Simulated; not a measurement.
The system is SiO2.

```xyz
9
Lattice="4.9166 0.0000 0.0000 -2.4583 4.2579 0.0000 0.0000 0.0000 5.4316" Properties=species:S:1:pos:R:3 pbc="T T T"
Si    2.3049    0.0000    3.6211
Si    1.3058    2.2618    0.0000
Si   -1.1524    1.9961    1.8105
O     3.2409    0.6154    2.4561
O     2.7632    2.4989    0.6455
O     1.3708    1.1435    4.2666
O     0.3049    1.7589    1.1650
O     0.7826    3.6424    4.7861
O    -1.0875    3.1144    2.9756
```

The cell comes from a database or a generator and needn't be the stable form of this composition.

Program: an electronic-structure code. Alike in all runs: task band structure; no spin polarisation; cell as given; k mesh 6 × 6 × 5; smearing fermi-dirac 0.05 eV.

Problem. Order these runs on this cell by their pressure, lowest first.
A. level r2SCAN; potentials or basis built-in PAW; cutoff (eV) 500
B. level PBE; potentials or basis NC; cutoff (eV) 1240
C. level PBE; potentials or basis JTH PAW; cutoff (eV) 1380
D. level LDA; potentials or basis built-in PAW; cutoff (eV) 420
E. level RPBE; potentials or basis built-in PAW; cutoff (eV) 420

Solution. D (-1.9 GPa), A (0.1 GPa), C (3.7 GPa), B (5.7 GPa), E (9.0 GPa).

Caveats: the PAW data sets come from PBE, with cores solved anew for the run's functional, which leaves a small shift of forces and pressure (some runs); the potentials were made for another functional, which shifts forces and pressure (some runs).

Not every run made on this cell is shown here.

Wall-clock times with 9 atoms in the input: RPBE band structure, 15 s; LDA band structure, 18 s; r2SCAN band structure, 23 s; PBE band structure (2 runs), 42 to 53 s each. They ran on 4 threads of Arm Neoverse V1 or Arm Neoverse V2. Launch command: `dft run input.yaml --threads 4 --pin off --max-ram 11264MiB --backend cpu --events-out ev --progress --plain --runs-dir out`. This isn't a like-for-like benchmark. The hosts were shared, and the program was a development build.
